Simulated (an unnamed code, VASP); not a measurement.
**One calculation of InAs, two programs**

```
CELL_PARAMETERS angstrom
4.31140 0.00000 0.00000
-2.15570 3.73378 0.00000
0.00000 0.00000 7.08879
ATOMIC_POSITIONS crystal
In 0.33333 0.66667 0.00059
In 0.66667 0.33333 0.50059
As 0.33333 0.66667 0.37491
As 0.66667 0.33333 0.87491
```

Measurements of this composition are mostly on another form, of space group No. 216.

Alike in both runs: task elastic constants; functional LDA; k mesh 5 × 5 × 3; occupations fermi-dirac, width 0.05 eV; no spin polarisation.

|  | VASP | unnamed code |
| --- | --- | --- |
| version | VASP 6.6.1 | unnamed code |
| potentials or method | VASP PAW LDA potentials, release 64 (In_d, As) | unnamed-code PAW |
| plane-wave cutoff (eV) | 600 | 420 |
| valence electrons in the cell | 36 | 56 |

|  | VASP | unnamed code | unnamed code less VASP |
| --- | --- | --- | --- |
| elastic constant that differs most (GPa) | 116 | 102 | -14.2 |
| Voigt bulk modulus (GPa) | 60 | 49 | -10.8 |

The two sets of potentials don't hold the same shells in valence.

Caveats: elastic constants of metals need much finer meshes, so these are rough (unnamed code); the PAW data sets come from PBE, with cores solved anew for the run's functional, which leaves a small shift of forces and pressure (unnamed code).

How long it took:

|  | VASP | unnamed code |
| --- | --- | --- |
| wall time | not given | 215 s |
| run on | 1 core | 2 threads |
| processor | Intel Xeon Platinum 8375C (Ice Lake) | Intel Xeon at 2.5 GHz (Skylake/Cascade Lake) |
| launch command | `mpirun -np 1 vasp_std > vasp.out` | `dft run input.yaml --threads 2 --pin off --max-ram 5632MiB --backend cpu --events-out ev --progress --plain --runs-dir out` |

Each time is that of a single run on a host shared with other jobs, which can slow it. The unnamed code's time covers its whole relaxation, of 22 steps. The unnamed code was a development build.
